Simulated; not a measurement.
Input and command of a calculation (plane waves; scalar-relativistic PAW potentials unless the input names others):

```yaml
crystal:
  lattice:
    - [4.058373477, 0.0, 0.0]
    - [0.0, 4.058373477, 0.0]
    - [0.0, 0.0, 24.7394068123]
  atoms:
    - { symbol: Sn, position: [0.0, 0.0, 0.3435813988] }
    - { symbol: S, position: [0.5, 0.5, 0.3435813988] }
    - { symbol: Sn, position: [0.5, 0.5, 0.4506472489] }
    - { symbol: S, position: [0.0, 0.0, 0.4461006217] }
    - { symbol: Sn, position: [0.0, 0.0, 0.5729791891] }
    - { symbol: S, position: [0.5, 0.5, 0.6414638803] }
    - { symbol: Co, position: [1.0, 0.5, 0.6296837179], spin: 3.0 }
basis:
  ecutwfc: 420
kpoints:
  mp_grid: { grid: [7, 7, 1] }
hamiltonian:
  xc: pbesol
  hubbard: { sites: [{ species: Co, l: d, u_eff: -5.0 }] }
scf:
  occupations: { method: gaussian, width: 0.05 }
  max_iter: 80
output:
  forces: true
  eigenvalues: true
magnetization:
  spin_polarized: true
efield:
  axis: 3
  dipole_correction: true
  ramp_width: 0.04
```

```bash
dft run input.yaml --threads 2 --pin off --max-ram 5120MiB --backend cpu --events-out ev --progress --plain --runs-dir out
```

Abridged log:
```
Sn: projections on atomic orbitals take those of the free atom [Kr] 4d10 5s2 5p2, of charge +0.00 (hamiltonian.pseudopotentials.projection_atoms); the dataset's partial waves leave at most 5.0e-6 of an orbital's norm unspanned inside its sphere
S: projections on atomic orbitals take those of the free atom [Ne] 3s2 3p4, of charge +0.00 (hamiltonian.pseudopotentials.projection_atoms); the dataset's partial waves leave at most 1.6e-7 of an orbital's norm unspanned inside its sphere
Co: projections on atomic orbitals take those of the free atom [Ne] 3s2 3p6 3d7 4s2, of charge +0.00 (hamiltonian.pseudopotentials.projection_atoms); the dataset's partial waves leave at most 1.4e-6 of an orbital's norm unspanned inside its sphere
Pseudopotentials: kind: paw
Pseudopotential: Sn, paw, valence charge 14, recommended cutoff 420 eV (normal)
Pseudopotential: S, paw, valence charge 6, recommended cutoff 420 eV (normal)
Pseudopotential: Co, paw, valence charge 17, recommended cutoff 420 eV (normal)
Functional definition: PBEsol
Crystal: 7 atoms, lattice volume = 407.468 Å³
Basis set: ecut = 420 eV, 8019 PW (Γ), exchange–correlation on 60×60×360 points (8 copies of the dense FFT grid, shifted against one another)
Bands: 48, of which v1, the nominal top of the filled ones, is band 39 counted from 1 (38 counted from 0)
Symmetry: 4 space group operations
k-points: 16 of 49
Initial density: superposition of atomic densities (neutral atoms: chi_scale 0, normalization atom)
Starting moments: Σ|m| = 3 μB on 1 of 7 sites
Initial wavefunctions: pseudopotential atomic-orbital guess
Functional: x = pbesol(κ = 0.804, μ = 0.12345679), c = pbesol(β = 0.046)
SCF iter   1: F=—  HF=-25605.674184 eV  |F-HF|=—  |Δ(HF+E_count)|=         —  Δρ=1.01e-1 (↑2.64e-2 ↓1.01e-1) dr2=5.44e1  dr2_m=1.44e1  M=0.070 μB ∫|m|=0.247 μB  β_m=0.30  ethr=3.10e-3  p= 0.000 e·Å  D=-2.42e-6 V/Å  ΔV_dip=0.00 eV  dr2_dipole=1.24e1  V_vac-E_F(+/−)=6.46/6.46 eV  ⟨swp⟩=10.9  Hψ=7445  notcnv=0  defer=1
efield: sawtooth ramp at fractional position 0.9725 (placed from the atoms, in the widest stretch of the axis that holds none; the zero of the levels goes with the place), width 0.0400; the density the first Hamiltonian is built on has a dipole p =  0.000 e·Å; the dipole correction subtracts the counter field D = -2.42e-6 V/Å, which shifts the + side's vacuum level by +0.00 eV against the − side's; the planar-averaged density in the ramp window peaks in size at 3.3e-6 e/Å³
SCF iter   2: F=—  HF=-25607.182747 eV  |F-HF|=—  |Δ(HF+E_count)|=    1.51e0  Δρ=1.46e-1 (↑1.46e-1 ↓2.25e-2) dr2=9.33e1  dr2_m=1.58e1  M=-0.886 μB ∫|m|=0.952 μB  β_m=0.30  ethr=3.10e-3  p= 0.000 e·Å  D=-2.97e-6 V/Å  ΔV_dip=0.00 eV  dr2_dipole=4.78e0  V_vac-E_F(+/−)=4.21/4.21 eV  ⟨swp⟩=4.0  Hψ=3696  notcnv=0  defer=87  κ⁻¹=1.0e0(r=1)
SCF iter   3: F=—  HF=-25608.349829 eV  |F-HF|=—  |Δ(HF+E_count)|=    1.17e0  Δρ=3.79e-2 (↑3.79e-2 ↓2.93e-2) dr2=1.74e2  dr2_m=2.96e0  M=0.016 μB ∫|m|=0.139 μB  β_m=0.30  ethr=3.10e-3  p=-0.616 e·Å  D=-2.74e-1 V/Å  ΔV_dip=6.77 eV  dr2_dipole=9.24e1  V_vac-E_F(+/−)=8.39/1.62 eV  ⟨swp⟩=4.9  Hψ=3936  notcnv=0  defer=94  κ⁻¹=8.1e-1(r=2)
SCF iter   4: F=—  HF=-25602.425966 eV  |F-HF|=—  |Δ(HF+E_count)|=    5.92e0  Δρ=2.83e-2 (↑1.35e-2 ↓2.83e-2) dr2=3.64e0  dr2_m=1.41e0  M=-0.007 μB ∫|m|=0.084 μB  β_m=0.30  ethr=3.10e-3  p=-0.041 e·Å  D=-1.81e-2 V/Å  ΔV_dip=0.45 eV  dr2_dipole=5.27e-1  V_vac-E_F(+/−)=5.99/5.54 eV  ⟨swp⟩=4.2  Hψ=2712  notcnv=0  defer=100  κ⁻¹=2.0e-3(r=3)
SCF iter   5: F=—  HF=-25602.032805 eV  |F-HF|=—  |Δ(HF+E_count)|=   3.93e-1  Δρ=1.64e-2 (↑1.64e-2 ↓1.25e-2) dr2=6.56e-1  dr2_m=6.99e-1  M=0.005 μB ∫|m|=0.064 μB  β_m=0.30  ethr=3.10e-3  p=-0.045 e·Å  D=-1.99e-2 V/Å  ΔV_dip=0.49 eV  dr2_dipole=3.37e-2  V_vac-E_F(+/−)=5.14/4.65 eV  ⟨swp⟩=2.4  Hψ=2118  notcnv=0  defer=105  κ⁻¹=6.9e-4(r=4)
SCF iter   6: F=—  HF=-25601.955462 eV  |F-HF|=—  |Δ(HF+E_count)|=   7.73e-2  Δρ=1.80e-2 (↑1.80e-2 ↓3.06e-3) dr2=1.39e0  dr2_m=3.36e-1  M=0.026 μB ∫|m|=0.060 μB  β_m=0.30  ethr=8.52e-4  p=-0.061 e·Å  D=-2.69e-2 V/Å  ΔV_dip=0.66 eV  dr2_dipole=4.02e-2  V_vac-E_F(+/−)=5.18/4.51 eV  ⟨swp⟩=3.2  Hψ=2135  notcnv=0  defer=101  κ⁻¹=4.2e-4(r=5)
SCF iter   7: F=—  HF=-25601.900733 eV  |F-HF|=—  |Δ(HF+E_count)|=   5.47e-2  Δρ=7.09e-3 (↑6.14e-3 ↓7.09e-3) dr2=2.75e-2  dr2_m=1.57e-1  M=0.041 μB ∫|m|=0.063 μB  β_m=0.30  ethr=8.52e-4  p=-0.065 e·Å  D=-2.91e-2 V/Å  ΔV_dip=0.72 eV  dr2_dipole=2.36e-3  V_vac-E_F(+/−)=5.12/4.40 eV  ⟨swp⟩=2.2  Hψ=1954  notcnv=0  defer=104  κ⁻¹=2.9e-5(r=6)
SCF iter   8: F=—  HF=-25601.893910 eV  |F-HF|=—  |Δ(HF+E_count)|=   6.82e-3  Δρ=6.92e-3 (↑6.92e-3 ↓2.70e-3) dr2=9.62e-2  dr2_m=8.38e-2  M=0.037 μB ∫|m|=0.054 μB  β_m=0.30  ethr=3.57e-5  p=-0.072 e·Å  D=-3.21e-2 V/Å  ΔV_dip=0.79 eV  dr2_dipole=6.21e-3  V_vac-E_F(+/−)=5.01/4.22 eV  ⟨swp⟩=2.3  Hψ=2043  notcnv=0  defer=102  κ⁻¹=9.6e-6(r=7)
   ...
SCF iter  22: F=—  HF=-25601.885927 eV  |F-HF|=—  |Δ(HF+E_count)|=   2.41e-7  Δρ=3.05e-6 (↑3.05e-6 ↓2.48e-6) dr2=8.04e-8  dr2_m=1.05e-8  M=0.004 μB ∫|m|=0.005 μB  β_m=1.20  ethr=1.30e-10  p=-0.075 e·Å  D=-3.34e-2 V/Å  ΔV_dip=0.83 eV  dr2_dipole=7.30e-9  V_vac-E_F(+/−)=5.01/4.19 eV  ⟨swp⟩=14.5  Hψ=8282  notcnv=0  κ⁻¹=5.9e-5(r=8)
SCF iter  23: F=—  HF=-25601.885927 eV  |F-HF|=—  |Δ(HF+E_count)|=   7.78e-8  Δρ=2.23e-6 (↑2.23e-6 ↓1.68e-6) dr2=1.31e-8  dr2_m=1.19e-8  M=0.004 μB ∫|m|=0.004 μB  β_m=1.20  ethr=1.04e-10  p=-0.075 e·Å  D=-3.34e-2 V/Å  ΔV_dip=0.83 eV  dr2_dipole=2.99e-9  V_vac-E_F(+/−)=5.01/4.19 eV  ⟨swp⟩=4.2  Hψ=4427  notcnv=0  κ⁻¹=3.7e-5(r=8)
SCF iter  24: F=-25601.885927 eV  HF=-25601.885927 eV  |F-HF|=2.75e-8  |Δ(HF+E_count)|=   6.76e-8  Δρ=2.28e-6 (↑2.28e-6 ↓1.36e-6) dr2=1.94e-8  dr2_m=8.28e-9  M=0.004 μB ∫|m|=0.004 μB  β_m=1.20  ethr=1.71e-11  p=-0.075 e·Å  D=-3.34e-2 V/Å  ΔV_dip=0.83 eV  dr2_dipole=1.63e-9  V_vac-E_F(+/−)=5.01/4.19 eV  ⟨swp⟩=4.6  Hψ=4689  notcnv=0  κ⁻¹=6.6e-5(r=8)
SCF iter  25: F=-25601.885927 eV  HF=-25601.885927 eV  |F-HF|=1.15e-8  |Δ(HF+E_count)|=   1.25e-7  Δρ=1.33e-6 (↑1.33e-6 ↓9.46e-7) dr2=1.32e-8  dr2_m=3.54e-9  M=0.002 μB ∫|m|=0.002 μB  β_m=1.20  ethr=1.71e-11  p=-0.075 e·Å  D=-3.34e-2 V/Å  ΔV_dip=0.83 eV  dr2_dipole=2.42e-9  V_vac-E_F(+/−)=5.01/4.19 eV  ⟨swp⟩=2.5  Hψ=5328  notcnv=0  κ⁻¹=1.4e-4(r=8)
SCF iter  26: F=-25601.885927 eV  HF=-25601.885927 eV  |F-HF|=3.28e-9  |Δ(HF+E_count)|=   8.23e-8  Δρ=7.02e-7 (↑7.02e-7 ↓4.99e-7) dr2=4.96e-9  dr2_m=1.18e-9  M=0.001 μB ∫|m|=0.001 μB  β_m=1.20  ethr=1.71e-11  p=-0.075 e·Å  D=-3.34e-2 V/Å  ΔV_dip=0.83 eV  dr2_dipole=8.47e-10  V_vac-E_F(+/−)=5.01/4.19 eV  ⟨swp⟩=3.0  Hψ=5482  notcnv=0  κ⁻¹=8.2e-5(r=8)
SCF iter  27: F=-25601.885927 eV  HF=-25601.885927 eV  |F-HF|=1.57e-9  |Δ(HF+E_count)|=   2.23e-8  Δρ=6.75e-7 (↑4.72e-7 ↓6.75e-7) dr2=1.81e-9  dr2_m=1.17e-9  M=0.001 μB ∫|m|=0.001 μB  β_m=1.20  ethr=6.44e-12  p=-0.075 e·Å  D=-3.34e-2 V/Å  ΔV_dip=0.83 eV  dr2_dipole=8.45e-10  V_vac-E_F(+/−)=5.01/4.19 eV  ⟨swp⟩=1.6  Hψ=4858  notcnv=0  κ⁻¹=7.5e-5(r=8)
SCF iter  28: F=-25601.885927 eV  HF=-25601.885927 eV  |F-HF|=6.91e-10  |Δ(HF+E_count)|=   6.48e-9  Δρ=2.14e-7 (↑1.94e-7 ↓2.14e-7) dr2=8.84e-11  dr2_m=1.45e-10  M=0.000 μB ∫|m|=0.000 μB  β_m=1.20  ethr=2.35e-12  p=-0.075 e·Å  D=-3.34e-2 V/Å  ΔV_dip=0.83 eV  dr2_dipole=3.06e-11  V_vac-E_F(+/−)=5.01/4.19 eV  ⟨swp⟩=1.3  Hψ=4941  notcnv=0  κ⁻¹=1.3e-4(r=8)
SCF iter  29: F=-25601.885927 eV  HF=-25601.885927 eV  |F-HF|=1.13e-10  |Δ(HF+E_count)|=   2.95e-9  Δρ=1.01e-7 (↑1.01e-7 ↓8.78e-8) dr2=2.66e-11  dr2_m=2.24e-11  M=0.000 μB ∫|m|=0.000 μB  ethr=1.00e-12  p=-0.075 e·Å  D=-3.34e-2 V/Å  ΔV_dip=0.83 eV  dr2_dipole=4.05e-12  V_vac-E_F(+/−)=5.01/4.19 eV  ⟨swp⟩=1.3  Hψ=4958  notcnv=0
SCF 1 converged in 29 iterations: F = -25601.885927 eV  dr2 = 2.66e-11
WARN: the starting moments were not kept: the SCF closed with an absolute magnetisation of 1.9e-4 μB, where they sum to 3 μB in size (1 site). That is at most 0.1 of that sum. Measured as dr2_m measures the in/out step, that magnetisation stands 8.9e-9 eV from none, at or under the dr2_threshold of 1.0e-7 eV: it is no larger than a step whose dr2_m would equal this threshold. The system may hold no moment; this SCF shows only that its start led to no more than that. To try another start: raise the starting moments (crystal.atoms[].spin, magnetization.per_species, magnetization.initial_magnetiz ...
this state was not tested for a lower state beside it, because the mixer in use, unlike msr1, does not test its closes by its own steps (another_mixer; see scf.mixing.algorithm and scf.lower_state_search)
SCF converged after 29 iterations
Magnetization: 0.0002 μB (38.5001 up, 38.4999 down)
Absolute magnetization: 0.0002 μB (∫|ρ↑−ρ↓|, with the PAW one-centre terms)
Spin contamination: 0.0000 ħ² per cell (⟨S²⟩ above its minimum at these occupations)
Per-site moments (μB) at R_I (Å): [(3.20633113e-7, 1.04620921), (3.65497672e-6, 1.09260756), (1.66299634e-6, 1.09260756), (2.24334392e-6, 1.04620921), (1.88580967e-5, 1.01759233), (-6.53355319e-7, 0.84562829), (5.16814659e-5, 0.84562829)]
Free energy (F): -25601.885927 eV
Harris-Foulkes:  -25601.885927 eV  (|F-HF|=1.13e-10)
Internal energy: -25601.874128 eV  (E = F + TS)
E sigma→0 (E₀):  -25601.880027 eV
Entropy (-TS):   -0.011799 eV (-1.686 meV/atom)
Fermi energy:    0.733739 eV
Dipole field:    D = -0.033378 V/Å  (p = -0.075162 e·Å, saw-weighted, corrected)
Work function:   Φ+ = 5.0140 eV   Φ− = 4.1882 eV
Levels:          The Fermi level and band energies are counted from a zero that moves with the ramp; work functions are not
--- Forces (eV/Å), atoms counted from 1 ---
  atom   1  Sn     0.00000000     0.00000000    -0.65852345
  atom   2  S      0.00000000     0.00000000     0.63430171
  atom   3  Sn     0.00000000     0.00000000     0.04827312
  atom   4  S      0.00000000     0.00000000    -0.00109392
  atom   5  Sn     0.00000000     0.00000000    -0.32097869
  atom   6  S      0.00000000     0.00000000     0.12487813
  atom   7  Co     0.00000000     0.00000000     0.17314316
Occupation matrices written to <dir>
```

Q: Find the fault.

A: The fault is an enormous or negative U (hamiltonian.hubbard: not typed → {"sites": [{"species": "Co", "l": "d", "u_eff": -5.0}]}, the first being the value of the sound run). Setting it back cures it. The run converged all the same, with an energy at zero smearing 578 meV/atom below the reference's (the Hamiltonian itself differs), largest force 0.659 eV/Å, no gap on the mesh, so convergence alone doesn't show that an input is right. A reference run on usual settings, whose relaxation ended at this geometry, converged, and the end of its own relaxation has largest force 0.677 eV/Å (on an atom or along a direction that it held fixed), no gap on the mesh.

Time: 79 s on 2 threads of AMD EPYC 7R32 (Zen 2) (shared host), peak memory 1.1 GiB.